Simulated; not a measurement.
CaAlSiH:

```
CELL_PARAMETERS angstrom
4.14328 0.00000 0.00000
-2.07164 3.58819 0.00000
0.00000 0.00000 4.69823
ATOMIC_POSITIONS crystal
Ca 0.00000 0.00000 0.99992
Si 0.33333 0.66667 0.56589
Al 0.66667 0.33333 0.45711
H 0.66667 0.33333 0.08378
```

The cell comes from a database or a generator and needn't be the stable form of this composition.

* Program: an electronic-structure code
* Task: single point
* Functional: PBE
* Potentials or basis: built-in PAW
* Cutoff: 420 eV (not typed: the program's choice for these potentials)
* k mesh: 8 × 8 × 6
* Occupations: fermi-dirac, width 0.05 eV
* Spin: no spin polarisation

On this cell: pressure 0.0 GPa; largest force 0.005 eV/Å; band gap on the k mesh 0.38 eV, indirect (least direct gap 1.24 eV).

The same run follows on a disturbed copy (atoms moved at random, drawn with an rms of 0.05 Å):

```
Ca Si Al H
1.0
     4.14328    0.00000    0.00000
    -2.07164    3.58819    0.00000
     0.00000    0.00000    4.69823
Ca Si Al H
1 1 1 1
Direct
  0.99552 0.99427 0.99366
  0.33654 0.66827 0.56827
  0.65892 0.33349 0.46045
  0.67816 0.33198 0.09482
```

Task: What changes?

Result: The energy moves by +4.7 meV/atom; pressure 0.4 GPa; largest force 0.428 eV/Å; band gap on the k mesh 0.29 eV, indirect (least direct gap 1.05 eV).

Forces in eV/Å, atoms in the order of the input:
```
Ca   0.011  0.049  0.132
Si  -0.341 -0.057  0.031
Al   0.425 -0.001  0.048
H   -0.095  0.008 -0.210
```

Stress tensor (GPa, compression positive):
```
 0.03 -0.40 -0.12
-0.40  0.31  0.03
-0.12  0.03  0.81
```

A k mesh can miss the band edges.

Of two timed runs behind this (PBE single point; inputs of 4 atoms), the shorter took 5.9 s of wall time and the longer 21 s, on 2 threads of Intel Xeon at 2.7 GHz. Launch command: `dft run input.yaml --threads 2 --pin off --max-ram 5120MiB --backend cpu --events-out ev --progress --plain --runs-dir out`. The hosts were shared, and the program was a development build.
